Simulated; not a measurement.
# Ta (Im-3m): further runs

The runs below take Ta through band structure, elastic constants, phonons, with LDA, PBE, PBEsol, r2SCAN.

Program: an electronic-structure code. These are calculated values, not measurements. Logs are shortened: lines on timing, memory, paths and dates and some standing lists are left out, and cuts for length are marked.

## Step 1: The structure

Symmetry: Im-3m, No. 229, cubic system. The conventional cell has a = 3.303 Å, b = 3.303 Å, c = 3.303 Å, α = 90.00°, β = 90.00°, γ = 90.00°. Ta (site symmetry m-3m) has 8 Ta at 2.86 Å as nearest neighbours.

## Step 2: Band structure, LDA

input.yaml

```yaml
crystal:
  lattice:
    - [-1.65128, 1.65128, 1.65128]
    - [1.65128, -1.65128, 1.65128]
    - [1.65128, 1.65128, -1.65128]
  atoms:
    - { symbol: Ta, position: [0.0, 0.0, 0.0] }
hamiltonian:
  xc: lda
  pseudopotentials: { kind: paw }
kpoints:
  mp_grid: { grid: [11, 11, 11] }
  band_path:
    path:
      - [[0.0, 0.0, 0.0], [0.5, -0.5, 0.5], [0.0, 0.0, 0.5], [0.0, 0.0, 0.0], [0.25, 0.25, 0.25], [0.5, -0.5, 0.5]]
      - [[0.25, 0.25, 0.25], [0.0, 0.0, 0.5]]
    npoints: 14
scf:
  occupations: { method: fermi_dirac, width: 0.05 }
  n_extra_bands: 6
output:
  forces: true
  stress: true
  eigenvalues: true
  fatbands: true
```

Potentials or basis: built-in PAW.

Command:

```bash
$ dft run input.yaml --threads 2 --pin off --max-ram 5632MiB --backend cpu --events-out ev --progress --plain --runs-dir out
```

The program printed:

```text
Warning: RAYON_NUM_THREADS=2 ignored (pool sized by the plan → 2); use --threads N
scf.n_extra_bands = 6 over 7 filled bands (N_el = 13.0): the run solves 13 bands
Engine: dft, x86_64-unknown-linux-gnu
Pseudopotentials: kind: paw
Pseudopotential: Ta, paw, valence charge 13, recommended cutoff 420 eV (normal), Ta.paw
Functional definition: SPW92
  exchange = slater_x
  correlation = pw_c
Crystal: 1 atoms, lattice volume = 18.010 Å³
Basis set: ecut = 420 eV, 369 PW (Γ)
Bands: 13, of which v1, the nominal top of the filled ones, is band 7 counted from 1 (6 counted from 0)
Symmetry: 48 space group operations
Space group: Im-3m (ITA 229), of the structure as read, at distance tolerance 2.6e-5 Å
k-points: 56 of 1331
Non-local potential: Ta, projectors of the file, l = 0: 3, l = 1: 2, l = 2: 2, l = 3: 1
PAW form: soft (Blöchl's): semilocal exchange-correlation on the pseudo side does not see the compensation charge
PAW frozen core: Ta, regenerated for the run's functional, and the local potential with it (the file was generated under x = pbe(κ = 0.804, μ = 0.2195149727645171), c = pbe(β = 0.06672455060314922))
PAW one-centre angular grid: Ta, 590 points (default); XC on 64 Gauss nodes
Initial density: superposition of atomic densities (neutral atoms: chi_scale 0, normalization atom), corrected by the library's trained network
Initial wavefunctions: pseudopotential atomic-orbital guess
Functional: x = slater, c = lda
SCF iter   1: F=—  HF=-9682.598492 eV  |F-HF|=—  |Δ(HF+E_count)|=         —  Δρ=5.02e-3  dr2=3.27e-3  ethr=1.77e-3  ⟨swp⟩=5.8  Hψ=4032  notcnv=0  defer=11
preconditioner: auto → none  [insulator: Δε(μ)=0.164 eV  Ē_g=11.321 eV  σ=0.050 eV  W_gap=0.67  n_scr=0 (ndim 8)  ℏωp=19.6 eV  f_vac=0.000  D(μ)=0.77/eV (n_scr^D=12)  ε∞_Penn≈4.0]
SCF iter   2: F=—  HF=-9682.597349 eV  |F-HF|=—  |Δ(HF+E_count)|=   1.14e-3  Δρ=2.04e-3  dr2=2.90e-4  ethr=2.52e-5  ⟨swp⟩=1.5  Hψ=1249  notcnv=0  defer=12
SCF iter   3: F=—  HF=-9682.597356 eV  |F-HF|=—  |Δ(HF+E_count)|=   7.20e-6  Δρ=5.59e-4  dr2=1.99e-5  ethr=2.23e-6  ⟨swp⟩=1.0  Hψ=640  notcnv=0  defer=12
SCF iter   4: F=—  HF=-9682.597357 eV  |F-HF|=—  |Δ(HF+E_count)|=   1.06e-6  Δρ=2.24e-5  dr2=2.82e-8  ethr=1.53e-7  ⟨swp⟩=1.0  Hψ=640  notcnv=0  defer=12
iter 5 did not close the SCF: its close was put off for the readings that it lacked (scf_convergence_deferred on its scf_iter line)
SCF iter   5: F=-9682.597357 eV  HF=-9682.597357 eV  |F-HF|=2.82e-10  |Δ(HF+E_count)|=   1.69e-8  Δρ=2.91e-6  dr2=6.15e-10  ethr=2.17e-10  ⟨swp⟩=3.0  Hψ=1006  notcnv=0  defer=12
SCF iter   6: F=-9682.597357 eV  HF=-9682.597357 eV  |F-HF|=5.46e-12  |Δ(HF+E_count)|=  2.38e-10  Δρ=3.22e-7  dr2=7.44e-12  ethr=4.73e-12  ⟨swp⟩=4.2  Hψ=2741  notcnv=0
SCF 1 converged in 6 iterations: F = -9682.597357 eV  dr2 = 7.44e-12
NSCF: frozen V_eff on 86 k-points
SCF converged after 6 iterations
Free energy (F): -9682.597357 eV
Harris-Foulkes:  -9682.597357 eV  (|F-HF|=5.46e-12)
Internal energy: -9682.589885 eV  (E = F + TS)
E sigma→0 (E₀):  -9682.593621 eV
Entropy (-TS):   -0.007472 eV (-7.472 meV/atom)
Fermi energy:    18.296272 eV
--- Per-component energies (eV) ---
  E_band       = -107.663007
  E_kinetic    = 366.177192
  E_local      = -553.970439  (includes V_loc(G=0)·N_el)
  E_nonlocal   = 20.661936
  E_hartree    = 190.738266
  E_xc         = -216.749892
  E_vxc        = -203.967603  (∫ρ·V_xc dr)
  E_paw        = -8148.894565  (= ΣΔE_a)
  E_vpaw       = -118.040775  (= ΣTr[D̂ρ^β])
  E_aug_tail   = 0.000157  (compensation charges beyond the density's cutoff)
  E_ewald      = -1340.811443
  E_core_change = 0.258903  (= ΣΔE_core)
  E_smearing   = -0.007472  (= −TS)
  E_closure    = -0.000000  (closes the sum)
  Σ components = -9682.597357   (vs F -9682.597357, Δ=0.00e0)
--- Forces (eV/Å), atoms counted from 1 ---
  atom   1  Ta     0.00000000    -0.00000000     0.00000000
  max |Σ_I F_I| component: 1.11e-31 eV/Å
--- Stress (GPa, compression-positive) ---
       -9.403827       0.000000       0.000000
       -0.000000      -9.403827      -0.000000
        0.000000      -0.000000      -9.403827
  P = ⅓ Tr σ = -9.4038 GPa (-94.038 kbar)
--- Band table (eV; the first three rows and the last of 56) ---
  k-point 0: bands = ["-48.7710", "-14.7070", "-14.7070", "-14.7070", "10.4282", "18.9744", "18.9744", "18.9744", "22.2294", "22.2294", "33.0093", "33.0093", "33.0093"]
  k-point 1: bands = ["-48.7618", "-14.8087", "-14.7385", "-14.7076", "10.7930", "18.7438", "18.8991", "19.3361", "21.8874", "22.2334", "33.3214", "33.6356", "33.9244"]
  k-point 2: bands = ["-48.7371", "-15.0742", "-14.8220", "-14.7090", "11.7801", "18.1847", "18.5383", "20.3901", "21.5389", "22.2910", "33.7565", "35.3712", "35.4713"]
  k-point 55: bands = ["-48.5712", "-15.5337", "-15.5157", "-15.5157", "14.5866", "14.6310", "24.0972", "24.0972", "24.8890", "26.3500", "28.1564", "28.1564", "34.4979"]
```

It took 1.5 s on 2 threads of Intel Xeon at 2.70GHz, shared host; peak memory 0.29 GiB.

What came out:

```yaml
Free_energy: -9682.5974 eV
Pressure: -9.4 GPa
Band_gap_on_the_k_mesh: none (metal or under the smearing width)
```

Levels at the corners of the path, in eV from the Fermi level:
| point | band 2 | band 3 | band 4 | band 5 | band 6 | band 7 | band 8 | band 9 | band 10 | band 11 |
| --- | --- | --- | --- | --- | --- | --- | --- | --- | --- | --- |
| Γ | -33.00 | -33.00 | -33.00 | -7.87 | 0.68 | 0.68 | 0.68 | 3.93 | 3.93 | 14.71 |
| H | -33.83 | -33.83 | -33.83 | -3.81 | -3.81 | 6.79 | 6.79 | 6.79 | 8.67 | 8.67 |
| N | -34.19 | -33.39 | -33.01 | -4.38 | -1.57 | 1.71 | 3.81 | 4.83 | 7.75 | 11.65 |
| Γ | -33.00 | -33.00 | -33.00 | -7.87 | 0.68 | 0.68 | 0.68 | 3.93 | 3.93 | 14.71 |
| P | -33.60 | -33.60 | -33.60 | -1.21 | -1.21 | -1.21 | 5.00 | 5.00 | 6.97 | 12.85 |
| H | -33.83 | -33.83 | -33.83 | -3.81 | -3.81 | 6.79 | 6.79 | 6.79 | 8.67 | 8.67 |
| P | -33.60 | -33.60 | -33.60 | -1.21 | -1.21 | -1.21 | 5.00 | 5.00 | 6.97 | 12.85 |
| N | -34.19 | -33.39 | -33.01 | -4.38 | -1.57 | 1.71 | 3.81 | 4.83 | 7.75 | 11.65 |

Caveat: spin-orbit coupling is left out, which moves the levels of the heavy elements; the PAW data sets come from PBE, with cores solved anew for the run's functional, which leaves a small shift of forces and pressure.

## Step 3: Elastic constants, PBE

input.yaml

```yaml
crystal:
  lattice:
    - [-1.65128, 1.65128, 1.65128]
    - [1.65128, -1.65128, 1.65128]
    - [1.65128, 1.65128, -1.65128]
  atoms:
    - { symbol: Ta, position: [0.0, 0.0, 0.0] }
hamiltonian:
  xc: pbe
  pseudopotentials: { kind: paw }
kpoints:
  mp_grid: { grid: [8, 8, 8] }
scf:
  occupations: { method: fermi_dirac, width: 0.05 }
output:
  forces: true
  stress: true
elastic:
  mode: relaxed_ion
  stencil: two_point
```

Potentials or basis: built-in PAW.

Command:

```bash
$ dft run input.yaml --threads 2 --pin off --max-ram 5632MiB --backend cpu --events-out ev --progress --plain --runs-dir out
```

The program printed:

```text
Warning: RAYON_NUM_THREADS=2 ignored (pool sized by the plan → 2); use --threads N
[... 3 set-up lines as earlier in the session ...]
Functional definition: PBE
  parameter kappa = 0.804
  parameter beta = 0.06672455060314922
  exchange = pbe_x(kappa = kappa, mu = beta*pi^2/3)
  correlation = pbe_c(beta = beta)
Crystal: 1 atoms, lattice volume = 18.010 Å³
Basis set: ecut = 420 eV, 369 PW (Γ), exchange–correlation on 40×40×40 points (8 copies of the dense FFT grid, shifted against one another)
Bands: 11, of which v1, the nominal top of the filled ones, is band 7 counted from 1 (6 counted from 0)
[... 2 set-up lines as earlier in the session ...]
k-points: 29 of 512
[... 5 set-up lines as earlier in the session ...]
[... 80 lines left out ...]
  P = ⅓ Tr σ = 1.0672 GPa (10.672 kbar)
--- Band table (eV; the first three rows and the last of 29) ---
  k-point 0: bands = ["-48.3959", "-14.3479", "-14.3479", "-14.3479", "10.7439", "19.3943", "19.3943", "19.3943", "22.6668", "22.6668", "33.2622"]
  k-point 1: bands = ["-48.3790", "-14.5336", "-14.4055", "-14.3489", "11.4171", "18.9724", "19.2134", "20.0735", "22.1292", "22.6795", "33.7961"]
  k-point 2: bands = ["-48.3380", "-14.9624", "-14.5418", "-14.3515", "13.0292", "18.1054", "18.5667", "21.9965", "22.0816", "22.8529", "33.5331"]
  k-point 28: bands = ["-48.1933", "-15.1697", "-15.1697", "-15.1697", "14.8429", "14.8429", "25.5078", "25.5078", "25.5078", "27.2560", "27.2560"]
--- Elastic constants: 2 strain directions × 2 members + reference (group order 48) ---
  dense FFT box of the reference and of every strained cell: 20×20×20
  strains applied: 11, 23; error gains: componentwise 1.00 (the most a stress slope's error grows in a printed constant), spectral 1.73 (1 for all six strains in a standard setting)
  C = ∂σ_k/∂η_j (tension-positive GPa; Voigt order 11 22 33 23 13 12):
       277.841    170.772    170.772     -0.000      0.000      0.000
       170.772    277.841    170.772     -0.000      0.000      0.000
       170.772    170.772    277.841     -0.000      0.000      0.000
         0.000     -0.000      0.000    111.976     -0.000     -0.000
        -0.000      0.000     -0.000      0.000    111.976     -0.000
        -0.000      0.000     -0.000     -0.000      0.000    111.976
  reference stress σ⁰ (GPa):     -1.067     -1.067     -1.067     -0.000     -0.000      0.000
  C* (energy form; C + prestress term) asymmetry max|C*_kj − C*_jk| = 2.548e-16 GPa — a small one proves nothing (zero by symmetry where the batch's group is 432, −43m or m−3m); a large one is finite-difference/SCF noise where every solve meets its electron count
  moduli (Voigt/Reuss/Hill, GPa): K = 206.46/206.46/206.46   G = 88.60/77.94/83.27   E = 220.21   ν = 0.322
  mechanically stable: yes (min eigenvalue of sym C = 107.07 GPa)
  strain η (Voigt 11):  stress-route row diagonal C_11 = 277.84 GPa, energy-path curvature d²(F+E_count+ΔE)/dδ²/Ω₀ = 278.09 GPa
         δ    σ_11 (GPa)             F (eV)   n_scf  n_hpsi   n_pw
    -2.000e-3      -1.6315       -9932.2754949       6   10736    370   relax 0 steps, max|allowed force component| 0.00e0 eV/Å
     2.000e-3      -0.5201       -9932.2759745       5   10304    370   relax 0 steps, max|allowed force component| 0.00e0 eV/Å
  strain η (Voigt 23):  stress-route row diagonal C_44 = 111.98 GPa, energy-path curvature d²(F+E_count+ΔE)/dδ²/Ω₀ = 112.81 GPa
         δ    σ_23 (GPa)             F (eV)   n_scf  n_hpsi   n_pw
    -2.000e-3      -0.2239       -9932.2757759       6   17015    370   relax 0 steps, max|allowed force component| 0.00e0 eV/Å
     2.000e-3       0.2240       -9932.2757759       4   13345    370   relax 0 steps, max|allowed force component| 0.00e0 eV/Å
```

elastic_members.tsv:

```text
# convention: tension-positive GPa; Voigt order 11 22 33 23 13 12; engineering shear strains; stresses and constants hold the Pulay correction, whose part of sigma0, of c and of each member's stress the lines and columns named pulay_correction_..._gpa give (of c_energy it is that of c and, on the columns of strains 1 to 3, that of sigma0; of a layer's constants it is that of c in the plane, times a tenth of its plane spacing in ang); where a line pulay_correction_withheld stands none holds it
[... 10 lines left out ...]
3	2.0000000000e-3	-1.0696566383e0	-1.0678151649e0	-1.0678151649e0	2.2395253042e-1	0.0000000000e0	0.0000000000e0	-9.9322757759e3	-9.9322720508e3	4	13345	370	0	0.0000000000e0	0.0000000000e0	-5.4801197701e-2	-5.4836587464e-2	-5.4836587464e-2	-1.3083493225e-4	1.6963704954e-20	-1.6963704954e-20	1.4344779837e-5	0.0000000000e0
```

It took 3.2 s on 2 threads of Intel Xeon at 2.70GHz, shared host; peak memory 0.32 GiB.

Results:

| Quantity | Value |
| --- | --- |
| Free energy | -9932.2758 eV |
| Pressure | 1.1 GPa |
| Band gap on the k mesh | none (metal or under the smearing width) |
| Elastic constants C11, C12, C44 | 278, 171, 112 GPa |
| Voigt bulk modulus | 206 GPa |

Elastic tensor in Voigt notation (GPa, in the Cartesian axes of the cell as first typed):
```
278 171 171   0   0   0
171 278 171   0   0   0
171 171 278   0   0   0
  0   0   0 112   0   0
  0   0   0   0 112   0
  0   0   0   0   0 112
```

Caveat: elastic constants of metals need much finer meshes, so these are rough.

[end of part 1 of 2]
